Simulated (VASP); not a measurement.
Crystal: LaSi3Ir.

```
La Si Ir
1.0
    -2.13900    2.13900    4.91500
     2.13900   -2.13900    4.91500
     2.13900    2.13900   -4.91500
La Si Ir
1 3 1
Direct
  0.00000 0.00000 0.00000
  0.76150 0.26150 0.50000
  0.26150 0.76150 0.50000
  0.41120 0.41120 0.00000
  0.65530 0.65530 0.00000
```

| Property | Result |
| --- | --- |
| Program | VASP 6.6.1 |
| Task | relaxation of cell and atoms |
| Functional | PBEsol |
| Potentials or basis | VASP PAW PBE potentials, release 64 (La, Si, Ir) |
| Cutoff | 600 eV |
| k mesh | 12 × 12 × 12 |
| Occupations | gaussian, width 0.1 eV |
| Spin | no spin polarisation |

At the start: pressure -1.4 GPa; volume 17.99 Å³/atom.

Task: How do energy, volume and symmetry change on relaxing?

Result: Over 14 steps the energy falls by 2.0 meV/atom and the volume is 17.79 Å³/atom (-1.1 %); space group I4mm (No. 107, to 0.05 Å).

Step by step:
```csv
step,energy change (eV),largest force (eV/Å),pressure (GPa),volume (Å³)
1,0.0000,0.3483,-1.39,89.95
2,-0.0030,0.1263,1.78,87.94
3,-0.0080,0.1744,0.35,88.81
4,-0.0096,0.0629,-0.12,89.01
5,-0.0096,0.0341,-0.06,88.99
6,-0.0101,0.0223,-0.03,88.94
7,-0.0101,0.0282,-0.02,88.93
8,-0.0101,0.0140,0.04,88.90
9,-0.0101,0.0106,0.08,88.88
10,-0.0102,0.0058,0.02,88.93
11,-0.0102,0.0067,-0.03,88.96
12,-0.0102,0.0061,-0.01,88.95
13,-0.0102,0.0063,-0.01,88.95
14,-0.0102,0.0021,0.00,88.95
```

Final structure:
```
CELL_PARAMETERS angstrom
-2.12827 2.12827 4.90916
2.12827 -2.12827 4.90916
2.12827 2.12827 -4.90916
ATOMIC_POSITIONS crystal
La 0.99883 0.99883 0.00000
Si 0.76241 0.26241 0.50000
Si 0.26241 0.76241 0.50000
Si 0.41234 0.41234 0.00000
Ir 0.65351 0.65351 0.00000
```

Caveat: the PAW data sets were made with another functional, which shifts forces and pressure a little.

Run time: the PBEsol cell relaxation behind this (5 atoms in its input) took 60 min of wall time on one MPI rank of Intel Xeon Platinum 8488C (Sapphire Rapids). The command was `mpirun -np 1 vasp_std > vasp.out`. The host was shared with other jobs, which can slow a run.
